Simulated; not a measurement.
# ThP (Fm-3m): equation of state

How stiff is ThP in PBE, and what volume does it want? The cell is scaled to several volumes.

All numbers are computed with an electronic-structure code; they aren't measurements. Logs are shortened: lines on timing, memory, paths and dates and some standing lists are left out, and cuts for length are marked.

## 1. The crystal as given

It takes space group Fm-3m (No. 225, cubic). The conventional cell has a = 5.824 Å, b = 5.824 Å, c = 5.824 Å, α = 90.00°, β = 90.00°, γ = 90.00°. Th (site symmetry m-3m) is surrounded by 6 P at 2.91 Å. P (site symmetry m-3m) is surrounded by 6 Th at 2.91 Å.

## 2. Equation of state, PBE

Potentials or basis: all-electron LAPW, scalar-relativistic.

No new run: the results of the series are fitted here.

What came out:

| Item | Value |
| --- | --- |
| Equilibrium volume | 25.14 Å³/atom |
| Bulk modulus | 112 GPa |
| Pressure derivative of the bulk modulus | 4.2 |

Energy against volume, from the lowest point:
| volume (Å³/atom) | energy (meV/atom) |
| --- | --- |
| 23.705 | 31.59 |
| 24.199 | 13.06 |
| 24.693 | 2.79 |
| 25.187 | 0.00 |
| 25.681 | 3.94 |
| 26.175 | 13.95 |

Run time: the PBE equation of state behind this (2 atoms in its input) took 26 s of wall time on 2 threads of Arm Neoverse V2. The host was shared, so the time is rough. The program was a development build.
